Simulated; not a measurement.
## KCoF3: the effect of starting spin order

Crystal: KCoF3.

```
Co K F
1.0
     4.07100    0.00000    0.00000
     0.00000    4.07100    0.00000
     0.00000    0.00000    4.07100
Co K F
1 1 3
Direct
  0.50000 0.50000 0.50000
  0.00000 0.00000 0.00000
  0.50000 0.50000 0.00000
  0.50000 0.00000 0.50000
  0.00000 0.50000 0.50000
```

Alike in all runs:

```yaml
Program: an electronic-structure code
Task: single point
Functional: PBE
Potentials_or_basis: built-in PAW
Cutoff: "420 eV (not typed: the program's choice for these potentials)"
k_mesh: 7 × 7 × 7
Occupations: fermi-dirac, width 0.05 eV
```

```tsv
starting spin order	spin	starting moments	energy over the lowest run (meV/atom)	pressure (GPa)	final net moment (μB)	final largest site moment (μB)
spin off	no spin polarisation	-	?	?	?	?
fm	collinear spin, ferromagnetic start	[2.0, 0.0, 0.0, 0.0, 0.0] μB	0.0	3.2	3.00	2.57
random	collinear spin, random start	[-1.59, 0.0, 0.0, 0.0, 0.0] μB	0.0	3.2	-3.00	2.57
```

Task: What does the run with starting spin order spin off give?

Result: Energy over the lowest run 170.3 meV/atom; pressure -3.4 GPa; final net moment 0.00 μB; final largest site moment 0.00 μB.

Caveats: a cell with one magnetic atom can't hold antiferromagnetic order, which such compounds often take (some runs); an odd number of electrons without spin polarisation forces a metal (some runs); a magnetic or distorted state may lie lower (some runs).

Time and hardware: 3 timed runs behind this (PBE single point; inputs of 5 atoms) took 2.4 to 53 s of wall time each, on 2 threads of Arm Neoverse N1. Launch command: `dft run input.yaml --threads 2 --pin off --max-ram 5632MiB --backend cpu --events-out ev --progress --plain --runs-dir out`. The hosts were shared, so the times are rough. The program was a development build.
